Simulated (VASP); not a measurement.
# SrCl₂: 2 changes to a working input (ion-clamped dielectric tensor)

SrCl₂, Fm-3m (no. 225), 3 atoms in the cell. r2SCAN, ion-clamped dielectric tensor and Born charges; PAW potentials Sr_sv, Cl (PBE set).

This input works:

INCAR:
```
PREC = Accurate
ENCUT = 340
EDIFF = 1E-8
ISMEAR = 0
SIGMA = 0.02
LREAL = False
LASPH = True
ALGO = Normal
NELM = 120
LWAVE = False
LCHARG = False
METAGGA = R2SCAN
LMIXTAU = True
LCALCEPS = True
KPAR = 1
```

KPOINTS:
```
Automatic mesh
0
Gamma
  6 6 6
  0 0 0
```

POSCAR:
```
SrCl2
1.0
    0.0000000000      3.4970518138      3.4970518138
    3.4970518138      0.0000000000      3.4970518138
    3.4970518138      3.4970518138      0.0000000000
Sr Cl
1 2
Direct
    0.0000000000      0.0000000000      0.0000000000
    0.7500000000      0.7500000000      0.7500000000
    0.2500000000      0.2500000000      0.2500000000
```

Commands:
```
cat potpaw_PBE.64/Sr_sv/POTCAR potpaw_PBE.64/Cl/POTCAR > POTCAR
mpirun -np 4 vasp_std > vasp.out
```

Change A:

k mesh: 6 × 6 × 6 becomes 1 × 1 × 1.

Change B:

k mesh: 6 × 6 × 6 becomes 4 × 4 × 4.

```
(KPOINTS)
-Gamma
-  6 6 6
+Monkhorst-Pack
+  4 4 4
```

How does each of the changed runs end?

## Answer

- A: The run ends normally, but its results are wrong: ion-clamped dielectric constant, mean 2.624 in place of 2.768; Born charges off by up to 0.081 e. One k point for a small cell.
- B: VASP stops with «Your generating k-point grid is not commensurate with the symmetry of the lattice. This does not sit well in combination with the PEAD routines, sorry ... Suggested SOLUTIONS: ) If not already the case, use automatic k-point generation, ) and/or shift your grid to Gamma (G) (e.g. required for hexagonal, fcc, and fcc-orthorhombic lattices). ) and/or set KBLOWUP = .FALSE». Finite fields on a mesh without the zone centre.

A small cell has a large Brillouin zone, which one k point can't stand for.

The working inputs serve as the yardstick here. Their own meshes and cutoffs needn't be converged.
